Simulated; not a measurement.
# Ni3Ge (Pm-3m): reference runs

Aim: a first look at Ni3Ge with PBE, on the cell as given and on a disturbed one.

Program: an electronic-structure code. These are calculated values, not measurements. Logs are shortened: lines on timing, memory, paths and dates and some standing lists are left out, and cuts for length are marked.

### 1 The crystal as given

It takes space group Pm-3m (No. 221, cubic). Conventional cell: a = 3.530 Å, b = 3.530 Å, c = 3.530 Å, α = 90.00°, β = 90.00°, γ = 90.00°. Ge (site symmetry m-3m) is surrounded by 12 Ni at 2.50 Å. Around Ni (site symmetry 4/mmm) lie 4 Ge at 2.50 Å and 8 Ni at 2.50 Å.

The cell comes from a database or a generator and needn't be the stable form of this composition.

### 2 Single point, PBE, collinear spin, ferromagnetic start

File input.yaml:

```yaml
crystal:
  lattice:
    - [3.5303341067, 0.0, 0.0]
    - [0.0, 3.5303341067, 0.0]
    - [0.0, 0.0, 3.5303341067]
  atoms:
    - { symbol: Ge, position: [0.0, 0.0, 0.0] }
    - { symbol: Ni, position: [0.5, 0.5, 0.0], spin: 1.0 }
    - { symbol: Ni, position: [0.0, 0.5, 0.5], spin: 1.0 }
    - { symbol: Ni, position: [0.5, 0.0, 0.5], spin: 1.0 }
hamiltonian:
  xc: pbe
  pseudopotentials: { kind: paw }
magnetization:
  spin_polarized: true
kpoints:
  mp_grid: { grid: [8, 8, 8] }
scf:
  occupations: { method: fermi_dirac, width: 0.05 }
output:
  forces: true
  stress: true
  eigenvalues: true
```

Potentials or basis: built-in PAW.

Run with:

```
dft run input.yaml --threads 2 --pin off --max-ram 5120MiB --backend cpu --events-out ev --progress --plain --runs-dir out
```

What it wrote:

```text
Warning: RAYON_NUM_THREADS=2 ignored (pool sized by the plan → 2); use --threads N
Engine: dft, aarch64-unknown-linux-gnu
Pseudopotentials: kind: paw
Pseudopotential: Ge, paw, valence charge 14, recommended cutoff 420 eV (normal), Ge.paw
Pseudopotential: Ni, paw, valence charge 18, recommended cutoff 420 eV (normal), Ni.paw
Functional definition: PBE
  parameter kappa = 0.804
  parameter beta = 0.06672455060314922
  exchange = pbe_x(kappa = kappa, mu = beta*pi^2/3)
  correlation = pbe_c(beta = beta)
Crystal: 4 atoms, lattice volume = 43.999 Å³
Basis set: ecut = 420 eV, 847 PW (Γ), exchange–correlation on 48×48×48 points (8 copies of the dense FFT grid, shifted against one another)
Bands: 43, of which v1, the nominal top of the filled ones, is band 34 counted from 1 (33 counted from 0)
Symmetry: 48 space group operations
Space group: Pm-3m (ITA 221), of the structure as read, at distance tolerance 3.5e-5 Å
Magnetic group: BNS 221.92 (UNI 1594), of the structure as read, at distance tolerance 3.5e-5 Å
k-points: 35 of 512
Non-local potential: Ge, projectors of the file, l = 0: 2, l = 1: 2, l = 2: 3, l = 3: 1
Non-local potential: Ni, projectors of the file, l = 0: 3, l = 1: 2, l = 2: 3, l = 3: 1
PAW form: soft (Blöchl's): semilocal exchange-correlation on the pseudo side does not see the compensation charge
PAW one-centre angular grid: Ge, 590 points (default); XC on 64 Gauss nodes
PAW one-centre angular grid: Ni, 590 points (default); XC on 64 Gauss nodes
Initial density: superposition of atomic densities (chi_scale 0.1, normalization cell)
Starting moments: Σ|m| = 3 μB on 3 of 4 sites
Initial wavefunctions: pseudopotential atomic-orbital guess
Functional: x = pbe(κ = 0.804, μ = 0.2195149727645171), c = pbe(β = 0.06672455060314922)
[... 19 lines left out ...]
SCF converged after 12 iterations
Magnetization: -0.0000 μB (34.0000 up, 34.0000 down)
Absolute magnetization: 0.0000 μB (∫|ρ↑−ρ↓|, with the PAW one-centre terms)
Spin contamination: 0.0000 ħ² per cell (⟨S²⟩ above its minimum at these occupations)
Per-site moments (μB) at R_I (Å): [(1.8502570373080217e-7, 1.0297333145144605), (-1.7192355050875257e-6, 1.0297333145144605), (-1.7192355049722338e-6, 1.0297333145144605), (-1.7192355056126288e-6, 1.0297333145144605)]
Free energy (F): -21815.245070 eV
Harris-Foulkes:  -21815.245070 eV  (|F-HF|=8.48e-10)
Internal energy: -21815.226700 eV  (E = F + TS)
E sigma→0 (E₀):  -21815.235885 eV
Entropy (-TS):   -0.018371 eV (-4.593 meV/atom)
Fermi energy:    18.741990 eV
--- Per-component energies (eV) ---
  E_band       = -831.877261
  E_kinetic    = 968.294188
  E_local      = -12171.161812  (includes V_loc(G=0)·N_el)
  E_nonlocal   = 2332.969550
  E_hartree    = 5169.029119
  E_xc         = -333.116383
  E_vxc        = -397.105135  (∫ρ·V_xc dr)
  E_paw        = -6916.947624  (= ΣΔE_a)
  E_vpaw       = -1902.930718  (= ΣTr[D̂ρ^β])
  E_aug_tail   = 0.001596  (compensation charges beyond the density's cutoff)
  E_ewald      = -10864.295333
  E_smearing   = -0.018371  (= −TS)
  E_closure    = -0.000000  (closes the sum)
  Σ components = -21815.245070   (vs F -21815.245070, Δ=0.00e0)
--- Forces (eV/Å), atoms counted from 1 ---
  atom   1  Ge    -0.00000000     0.00000000     0.00000000
  atom   2  Ni     0.00000000     0.00000000    -0.00000000
  atom   3  Ni     0.00000000    -0.00000000     0.00000000
  atom   4  Ni     0.00000000    -0.00000000    -0.00000000
  max |Σ_I F_I| component: 2.58e-28 eV/Å
--- Stress (GPa, compression-positive) ---
        8.458483      -0.000000       0.000000
       -0.000000       8.458483       0.000000
       -0.000000       0.000000       8.458483
  P = ⅓ Tr σ = 8.4585 GPa (84.585 kbar)
--- Band table (eV; the first three rows and the last of 70) ---
  k-point 0 ↑: bands = ["-84.3822", "-84.3494", "-84.3494", "-44.8580", "-44.8580", "-44.8580", "-44.8060", "-44.8060", "-44.8060", "-44.6508", "-44.6508", "-44.6508", "-5.9656", "-5.9656", "-5.9509", "-5.9509", "-5.9509", "6.1435", "13.8248", "14.9026", "14.9026", "15.3267", "15.3267", "15.3267", "17.2763", "17.2763", "17.2763", "17.7332", "17.7332", "17.7332", "18.1346", "18.1346", "18.4454", "18.7697", "18.7697", "18.7697", "22.6823", "25.5892", "25.5892", "29.2517", "29.2517", "29.2517", "32.2388"]
  k-point 1 ↑: bands = ["-84.3811", "-84.3505", "-84.3494", "-44.8554", "-44.8554", "-44.8545", "-44.8068", "-44.8068", "-44.8062", "-44.6549", "-44.6526", "-44.6526", "-5.9650", "-5.9618", "-5.9509", "-5.9509", "-5.9507", "6.3203", "13.8168", "14.5932", "15.0242", "15.2943", "15.2943", "15.3701", "16.8814", "16.8814", "17.2256", "17.2415", "17.9687", "17.9687", "18.1151", "18.1337", "18.3708", "18.7699", "19.1191", "19.1191", "23.1343", "25.5805", "26.2434", "28.7572", "28.8044", "28.8044", "31.5341"]
  k-point 2 ↑: bands = ["-84.3780", "-84.3535", "-84.3494", "-44.8483", "-44.8483", "-44.8453", "-44.8095", "-44.8095", "-44.8068", "-44.6654", "-44.6570", "-44.6570", "-5.9633", "-5.9524", "-5.9510", "-5.9510", "-5.9502", "6.8285", "13.0030", "14.4461", "15.1810", "15.1810", "15.3581", "15.4863", "16.5893", "16.5893", "16.8381", "17.0919", "17.8431", "17.8431", "17.9091", "18.0729", "18.2096", "18.7703", "20.1513", "20.1513", "23.4562", "25.5567", "27.1246", "27.3022", "27.3022", "29.1291", "30.2528"]
  k-point 34 ↓: bands = ["-84.3602", "-84.3602", "-84.3602", "-44.8813", "-44.8813", "-44.8813", "-44.8056", "-44.7555", "-44.7555", "-44.7555", "-44.6202", "-44.6202", "-5.9639", "-5.9639", "-5.9639", "-5.9263", "-5.9263", "9.7063", "14.6134", "14.6134", "14.6134", "14.8669", "14.8669", "14.8669", "16.5506", "16.5506", "16.5506", "17.3803", "17.3803", "17.3803", "17.5679", "17.5679", "18.1587", "18.5347", "18.5347", "18.5347", "19.4373", "22.9350", "22.9350", "22.9350", "36.0689", "36.0689", "36.0689"]
```

Wall time 10 s (2 threads of Arm Neoverse N1, shared host); peak memory 0.44 GiB.

What came out:

* Free energy: -21815.2451 eV
* Pressure: 8.5 GPa
* Band gap on the k mesh: none (metal or under the smearing width)
* Net moment: 0.00 μB per cell
* Absolute moment: 0.00 μB per cell

Levels at points of the mesh, in eV from the Fermi level:
Spin up:
```csv
k point,band 31,band 32,band 33,band 34,band 35,band 36,band 37,band 38
"(0.00, 0.00, 0.00)",-0.61,-0.61,-0.30,0.03,0.03,0.03,3.94,6.85
"(0.00, 0.00, -0.50)",-1.28,-1.16,-0.56,0.03,3.61,3.61,4.64,5.74
"(0.00, -0.50, -0.50)",-1.24,-1.11,-0.95,-0.94,0.63,0.63,5.70,6.43
"(-0.50, -0.50, -0.50)",-1.17,-1.17,-0.58,-0.21,-0.21,-0.21,0.70,4.19
```
Spin down:
```
              k point  band 30  band 31  band 32  band 33  band 34  band 35  band 36  band 37  band 38  band 39
   (0.00, 0.00, 0.00)    -1.01    -0.61    -0.61    -0.30     0.03     0.03     0.03     3.94     6.85     6.85
  (0.00, 0.00, -0.50)    -1.31    -1.28    -1.16    -0.56     0.03     3.61     3.61     4.64     5.74     5.74
 (0.00, -0.50, -0.50)    -1.43    -1.24    -1.11    -0.95    -0.94     0.63     0.63     5.70     6.43     8.63
(-0.50, -0.50, -0.50)    -1.36    -1.17    -1.17    -0.58    -0.21    -0.21    -0.21     0.70     4.19     4.19
```

Caveat: the starting moments weren't kept.

### 3 Single point, PBE, collinear spin, ferromagnetic start (atoms moved at random, drawn with an rms of 0.05 Å)

File input.yaml:

```yaml
crystal:
  lattice:
    - [3.5303341067, 0.0, 0.0]
    - [0.0, 3.5303341067, 0.0]
    - [0.0, 0.0, 3.5303341067]
  atoms:
    - { symbol: Ge, position: [0.014816, 0.006133, -0.004184] }
    - { symbol: Ni, position: [0.490655, 0.499777, 0.003535], spin: 1.0 }
    - { symbol: Ni, position: [-0.004584, 0.497062, 0.501313], spin: 1.0 }
    - { symbol: Ni, position: [0.487397, 0.002495, 0.496811], spin: 1.0 }
hamiltonian:
  xc: pbe
  pseudopotentials: { kind: paw }
magnetization:
  spin_polarized: true
kpoints:
  mp_grid: { grid: [8, 8, 8] }
scf:
  occupations: { method: fermi_dirac, width: 0.05 }
output:
  forces: true
  stress: true
  eigenvalues: true
```

Potentials or basis: built-in PAW.

Run with:

```
dft run input.yaml --threads 2 --pin off --max-ram 5120MiB --backend cpu --events-out ev --progress --plain --runs-dir out
```

What it wrote:

```text
Warning: RAYON_NUM_THREADS=2 ignored (pool sized by the plan → 2); use --threads N
[... 9 set-up lines as earlier in the session ...]
Crystal: 4 atoms, lattice volume = 43.999 Å³
Basis set: ecut = 420 eV, 847 PW (Γ), exchange–correlation on 48×48×48 points (8 copies of the dense FFT grid, shifted against one another)
Bands: 43, of which v1, the nominal top of the filled ones, is band 34 counted from 1 (33 counted from 0)
Symmetry: 1 space group operations
Space group: P1 (ITA 1), of the structure as read, at distance tolerance 3.5e-5 Å
Magnetic group: BNS 1.1 (UNI 1), of the structure as read, at distance tolerance 3.5e-5 Å
k-points: 260 of 512 (time reversal used)
[... 6 set-up lines as earlier in the session ...]
Starting moments: Σ|m| = 3 μB on 3 of 4 sites
[... 2 set-up lines as earlier in the session ...]
iter 1 solved again at ethr=1.52e-3 eV; its pass at ethr=3.10e-3 eV (dr2=1.03e0 eV) is discarded
SCF iter   1: F=—  HF=-21811.124498 eV  |F-HF|=—  |Δ(HF+E_count)|=         —  Δρ=1.24e-1 (↑1.24e-1 ↓8.04e-2)  dr2=1.03e0  dr2_m=3.99e0  M=0.404 μB ∫|m|=0.587 μB  β_m=0.30  ethr=1.52e-3  ⟨swp⟩=1.3  Hψ=101009  notcnv=0
Mixer restart at iter 1: flushing history
preconditioner: auto → Kerker (q_TF=auto, 2.934 Å⁻¹)  [metal: Δε(μ)=0.001 eV  Ē_g=13.923 eV  σ=0.050 eV  W_gap=0.00  n_scr=18 (ndim 8)  ℏωp=37.1 eV  f_vac=0.000  D(μ)=3.31/eV (n_scr^D=32)]
[... 10 lines left out ...]
SCF iter  11: F=—  HF=-21815.203297 eV  |F-HF|=—  |Δ(HF+E_count)|=   2.14e-7  Δρ=1.49e-4 (↑1.49e-4 ↓1.29e-4)  dr2=2.36e-5  dr2_m=1.44e-7  M=0.000 μB ∫|m|=0.000 μB  β_m=0.57  ethr=5.52e-8  ⟨swp⟩=2.0  Hψ=29572  notcnv=0  defer=1181
SCF iter  12: F=—  HF=-21815.203294 eV  |F-HF|=—  |Δ(HF+E_count)|=   3.31e-6  Δρ=4.06e-5 (↑4.06e-5 ↓3.13e-5)  dr2=2.04e-6  dr2_m=1.35e-8  M=0.000 μB ∫|m|=0.000 μB  β_m=0.68  ethr=3.47e-8  ⟨swp⟩=2.0  Hψ=27044  notcnv=0  defer=1181
SCF iter  13: F=—  HF=-21815.203294 eV  |F-HF|=—  |Δ(HF+E_count)|=   2.84e-7  Δρ=1.03e-5 (↑1.03e-5 ↓8.97e-6)  dr2=1.18e-7  dr2_m=5.53e-10  M=0.000 μB ∫|m|=0.000 μB  β_m=0.84  ethr=3.00e-9  ⟨swp⟩=2.3  Hψ=28084  notcnv=0  defer=1181
SCF iter  14: F=—  HF=-21815.203294 eV  |F-HF|=—  |Δ(HF+E_count)|=   1.04e-8  Δρ=3.27e-6 (↑3.27e-6 ↓2.99e-6)  dr2=1.39e-8  dr2_m=7.01e-11  M=0.000 μB ∫|m|=0.000 μB  β_m=0.85  ethr=1.74e-10  ⟨swp⟩=2.0  Hψ=31469  notcnv=0  defer=1181
SCF iter  15: F=-21815.203294 eV  HF=-21815.203294 eV  |F-HF|=1.26e-8  |Δ(HF+E_count)|=  9.17e-10  Δρ=3.02e-6 (↑2.99e-6 ↓3.02e-6)  dr2=1.16e-8  dr2_m=6.98e-13  M=-0.000 μB ∫|m|=0.000 μB  ethr=2.04e-11  ⟨swp⟩=7.2  Hψ=87470  notcnv=0
SCF 1 converged in 15 iterations: F = -21815.203294 eV  dr2 = 1.16e-8
WARN: the starting moments were not kept: the SCF closed with an absolute magnetisation of 2.1e-6 μB, where they sum to 3 μB in size (3 sites). That is at most 0.1 of that sum. Measured as dr2_m measures the in/out step, that magnetisation stands 3.1e-12 eV from none, at or under the dr2_threshold of 1.0e-7 eV: it is no larger than a step whose dr2_m would equal this threshold. The system may hold no moment; this SCF shows only that its start led to no more than that. To try another start: raise the starting moments (crystal.atoms[].spin, magnetization.per_species, magnetization.initial_magnetization, or on a non-collinear deck that types none of these the spinor_matrix: blocks that start its atoms; where the total moment is fixed, keep their sum and leave initial_magnetization as it is; typed ones take the place of any that the run laid by itself, positive ones on a crystal's lanthanoids without a Hubbard term where scf.initial_density.shell_occupations: [] is typed) or, if the notice of its spin-set hold's release reads "site moments contracting" or "site moments show no strong build", lengthen the hold (scf.mixing.spin_hold: { on: { confirm: 4 } }). Each may lead to a state that holds a moment. A second SCF, from the converged charge density, with the starting moments and any scf.initial_density.shell_occupations laid on it anew, would have followed, and was not run: the deck does not ask for one (magnetization.retry_lost_moments is false, the default). To let it run, set magnetization.retry_lost_moments: true and run the deck again, where that key's refused combinations let it; where memory then withholds it, that run's warning says so.
SCF converged after 15 iterations
Magnetization: -0.0000 μB (34.0000 up, 34.0000 down)
Absolute magnetization: 0.0000 μB (∫|ρ↑−ρ↓|, with the PAW one-centre terms)
Spin contamination: 0.0000 ħ² per cell (⟨S²⟩ above its minimum at these occupations)
Per-site moments (μB) at R_I (Å): [(2.5583532941053455e-8, 0.9985405617889924), (-5.564650728949723e-7, 0.9985405617889924), (-4.6726101016422987e-7, 1.015132034390475), (-5.576287292470133e-7, 1.0008584331673254)]
Free energy (F): -21815.203294 eV
Harris-Foulkes:  -21815.203294 eV  (|F-HF|=1.26e-8)
Internal energy: -21815.185133 eV  (E = F + TS)
E sigma→0 (E₀):  -21815.194213 eV
Entropy (-TS):   -0.018161 eV (-4.540 meV/atom)
Fermi energy:    18.739596 eV
--- Per-component energies (eV) ---
  E_band       = -832.143665
  E_kinetic    = 968.515947
  E_local      = -12183.767999  (includes V_loc(G=0)·N_el)
  E_nonlocal   = 2333.064238
  E_hartree    = 5175.122075
  E_xc         = -333.179798
  E_vxc        = -397.187757  (∫ρ·V_xc dr)
  E_paw        = -6916.995088  (= ΣΔE_a)
  E_vpaw       = -1903.014745  (= ΣTr[D̂ρ^β])
  E_aug_tail   = 0.001641  (compensation charges beyond the density's cutoff)
  E_ewald      = -10857.946149
  E_smearing   = -0.018161  (= −TS)
  E_closure    = 0.000000  (closes the sum)
  Σ components = -21815.203294   (vs F -21815.203294, Δ=0.00e0)
--- Forces (eV/Å), atoms counted from 1 ---
  atom   1  Ge    -0.68800081    -0.21479053     0.06913480
  atom   2  Ni     0.45835942     0.16020260    -0.16317217
  atom   3  Ni    -0.33105891     0.23911157    -0.02243478
  atom   4  Ni     0.56069372    -0.18452203     0.11647287
  max |Σ_I F_I| component: 6.58e-6 eV/Å
--- Stress (GPa, compression-positive) ---
        9.105461       0.103876      -0.032834
        0.103876       9.068874      -0.077405
       -0.032834      -0.077405       9.118860
  P = ⅓ Tr σ = 9.0977 GPa (90.977 kbar)
--- Band table (eV; the first three rows and the last of 520) ---
  k-point 0 ↑: bands = ["-84.3859", "-84.3549", "-84.3499", "-44.8637", "-44.8630", "-44.8609", "-44.8111", "-44.8102", "-44.8084", "-44.6550", "-44.6541", "-44.6501", "-5.9662", "-5.9654", "-5.9518", "-5.9517", "-5.9499", "6.1389", "13.8204", "14.8596", "14.9004", "15.3021", "15.3069", "15.3204", "17.2156", "17.2337", "17.2758", "17.7735", "17.7889", "17.7946", "18.1310", "18.1379", "18.4442", "18.7613", "18.7675", "18.7683", "22.6675", "25.5562", "25.5862", "29.2694", "29.2750", "29.3145", "32.2197"]
  k-point 1 ↑: bands = ["-84.3848", "-84.3557", "-84.3502", "-44.8611", "-44.8595", "-44.8582", "-44.8121", "-44.8106", "-44.8091", "-44.6586", "-44.6565", "-44.6517", "-5.9654", "-5.9617", "-5.9518", "-5.9516", "-5.9499", "6.3154", "13.8091", "14.5754", "14.9878", "15.2685", "15.2976", "15.3654", "16.8716", "16.8883", "17.2101", "17.2422", "17.9743", "17.9937", "18.1141", "18.1334", "18.3672", "18.7662", "19.1250", "19.1358", "23.1130", "25.5544", "26.2406", "28.7738", "28.8185", "28.8612", "31.5233"]
  k-point 2 ↑: bands = ["-84.3816", "-84.3584", "-84.3507", "-44.8539", "-44.8511", "-44.8503", "-44.8150", "-44.8131", "-44.8099", "-44.6692", "-44.6608", "-44.6559", "-5.9637", "-5.9527", "-5.9517", "-5.9509", "-5.9500", "6.8229", "12.9911", "14.4415", "15.1539", "15.1618", "15.3651", "15.4823", "16.5816", "16.5925", "16.8291", "17.0884", "17.8380", "17.8441", "17.9048", "18.0681", "18.2075", "18.7675", "20.1613", "20.1706", "23.4275", "25.5242", "27.1285", "27.3119", "27.3638", "29.1323", "30.2455"]
  k-point 259 ↓: bands = ["-84.3664", "-84.3652", "-84.3588", "-44.8911", "-44.8834", "-44.8828", "-44.8083", "-44.7648", "-44.7573", "-44.7564", "-44.6241", "-44.6204", "-5.9648", "-5.9647", "-5.9629", "-5.9267", "-5.9261", "9.6939", "14.4903", "14.5062", "14.6100", "14.8660", "14.9688", "14.9874", "16.5395", "16.5414", "16.5494", "17.3760", "17.3786", "17.3826", "17.5578", "17.5666", "18.1525", "18.5281", "18.5310", "18.5341", "19.4334", "22.9267", "22.9286", "22.9374", "36.0872", "36.0928", "36.1366"]
```

Run time: 2.4 min. Hardware: 2 threads of Arm Neoverse N1, shared host; peak memory 0.93 GiB.

Results:

- Free energy: -21815.2033 eV
- Pressure: 9.1 GPa
- Largest force: 0.724 eV/Å
- Band gap on the k mesh: none (metal or under the smearing width)
- Net moment: 0.00 μB per cell
- Absolute moment: 0.00 μB per cell

Forces on the atoms (eV/Å):
```
Ge  -0.688 -0.215  0.069
Ni   0.458  0.160 -0.163
Ni  -0.331  0.239 -0.022
Ni   0.561 -0.185  0.116
```

Caveat: the starting moments weren't kept.
